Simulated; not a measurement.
MoN2:

```
CELL_PARAMETERS angstrom
5.36471 -1.86900 0.00000
5.36471 1.86900 0.00000
-1.58576 0.00000 3.87321
ATOMIC_POSITIONS crystal
Mo 0.61685 0.61685 0.30784
Mo 0.38315 0.38315 0.69216
N 0.58500 0.58500 0.84491
N 0.41501 0.41501 0.15509
N 0.83340 0.83340 0.55653
N 0.16659 0.16659 0.44347
```

The cell comes from a database or a generator and needn't be the stable form of this composition.

Base run:

```yaml
Program: an electronic-structure code
Functional: LDA
Potentials_or_basis: built-in PAW
Cutoff: "420 eV (not typed: the program's choice for these potentials)"
k_mesh: 8 × 8 × 7
Occupations: fermi-dirac, width 0.05 eV
Spin: no spin polarisation
```

Its results: band gap on the k mesh none (metal or under the smearing width); pressure -13.9 GPa; largest force 0.725 eV/Å.

The run is repeated on the same cell with these changes: functional from LDA to r2SCAN; cutoff from 420 eV (not typed: the program's choice for these potentials) to 500 eV (not typed: the program's choice for these potentials). What comes out?

Band gap on the k mesh none (metal or under the smearing width); pressure -8.1 GPa; largest force 0.790 eV/Å.

Caveats: the PAW data sets come from PBE, with cores solved anew for the run's functional, which leaves a small shift of forces and pressure.

Wall time of the runs with 6 atoms in the input: LDA band structure, 23 s; r2SCAN band structure, 31 s. They ran on 2 threads of Intel Xeon Platinum 8375C (Ice Lake). Launch command: `dft run input.yaml --threads 2 --pin off --max-ram 5632MiB --backend cpu --events-out ev --progress --plain --runs-dir out`. This isn't a like-for-like benchmark. The hosts were shared, and the program was a development build.
